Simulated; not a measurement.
## Bi2Te2Se: the effect of functional

Crystal: Bi2Te2Se.

```
CELL_PARAMETERS angstrom
2.16097 1.24764 10.58557
-2.16097 1.24764 10.58557
0.00000 -2.49527 10.58557
ATOMIC_POSITIONS crystal
Bi 0.39172 0.39172 0.39172
Bi 0.60828 0.60828 0.60828
Te 0.78040 0.78040 0.78040
Te 0.21960 0.21960 0.21960
Se 0.00000 0.00000 0.00000
```

The cell is a database's computed one.

Alike in all runs:

* Program: an electronic-structure code
* Task: band structure
* Potentials or basis: all-electron LAPW, scalar-relativistic
* Basis error allowed: 0.002 eV/atom
* k mesh: 7 × 7 × 7
* Occupations: fermi-dirac, width 0.05 eV
* Spin: no spin polarisation

Q: One run gave: gap on the mesh 0.52 eV; pressure 4.0 GPa; largest force 0.35 eV/Å. Which functional did it use?
A. PBEsol
B. BLYP
C. LDA
D. revPBE
E. RPBE

A: B.

```csv
functional,cutoff,gap on the mesh (eV),pressure (GPa),largest force (eV/Å)
LDA,191 eV (chosen from the basis error),0.37,-2.6,0.13
PBEsol,190 eV (chosen from the basis error),0.41,-1.4,0.05
RPBE,190 eV (chosen from the basis error),0.55,2.3,0.18
revPBE,190 eV (chosen from the basis error),0.53,1.9,0.16
BLYP,190 eV (chosen from the basis error),0.52,4.0,0.35
r2SCAN,190 eV (chosen from the basis error),0.73,0.1,0.06
```

Caveats: spin-orbit coupling is left out, which as a rule narrows the gap of such compounds by several tenths of an eV.

Runs at the PBE level aren't shown here.

Wall times with 5 atoms in the input: RPBE band structure, 12 s; revPBE band structure, 12 s; LDA band structure, 12 s; BLYP band structure, 12 s; PBEsol band structure, 12 s; r2SCAN band structure, 14 s. They ran on 4 threads of AMD EPYC 9R45 (Zen 5). The times give a sense of scale, and aren't a controlled comparison. The hosts were shared, and the program was a development build.
